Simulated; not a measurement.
## One structure, 3 elements: Al2HgTe4, Ga2HgTe4, In2HgTe4

Plane-wave DFT with scalar-relativistic PAW potentials, cutoff 420 eV, Γ-centred meshes chosen by cell and gap, Gaussian smearing with energies taken to zero width. Every cell was relaxed (cell and atoms) in a run of its own, within the symmetry of its start. Functional: PBEsol.

All members share space group I-4 and the same sites; only the element on one set of sites changes (Al, Ga, In). Members needn't be the stable form of their composition. Energies over the elements, where given, are against the elements' standard states in the same functional (H₂, N₂, O₂ and halogens uncorrected, Hg as a solid). The first member:

Space group I-4 (No. 82). a = 6.126 Å, b = 6.126 Å, c = 11.794 Å, α = 90.00°, β = 90.00°, γ = 90.00°
```
atom site symmetry x y z
  Al    2c      -4..  0.0000  0.5000  0.2500
  Al    2b      -4..  0.5000  0.5000  0.0000
  Hg    2a      -4..  0.0000  0.0000  0.0000
  Te    8g         1  0.2785  0.2488  0.1398
```

| compound | V (Å³/atom) | a (Å) | c (Å) | gap on mesh (eV) | energy over elements (eV/atom) |
| --- | --- | --- | --- | --- | --- |
| Al2HgTe4 | 31.61 | 6.126 | 11.794 | 1.15 | -0.340 |
| In2HgTe4 | 34.40 | 6.231 | 12.405 | 0.50 | -0.258 |

Problem. Predict the member with Ga.

Solution. V (Å³/atom) 31.30, a (Å) 6.094, c (Å) 11.802, gap on mesh (eV) 0.74, energy over elements (eV/atom) -0.263. Interpolating linearly in period between Al and In would give 33.01 Å³/atom (5.4 % too large) and a gap of 0.82 eV, with -0.299 eV/atom over the elements. Over the whole series the volume has no steady trend down the group (least for Ga); the gap narrows; binding against the elements weakens. Ga is no larger than Al here (31.30 against 31.61 Å³/atom), as one expects from the filled 3d shell's poor screening.

Spin-orbit coupling is left out, which matters for the bands of heavy elements.

Time and hardware: 8 timed runs behind this took 0.42 s to 2.8 min of wall time each (median 15 s), on 1 to 4 threads of Arm Neoverse V1 or Arm Neoverse V2 (where recorded). Launch command of the longest: `dft run input.yaml --threads 2 --pin off --max-ram 5120MiB --backend cpu --events-out ev --progress --plain --runs-dir out`. Some hosts were shared, so the times are rough. The program was a development build.
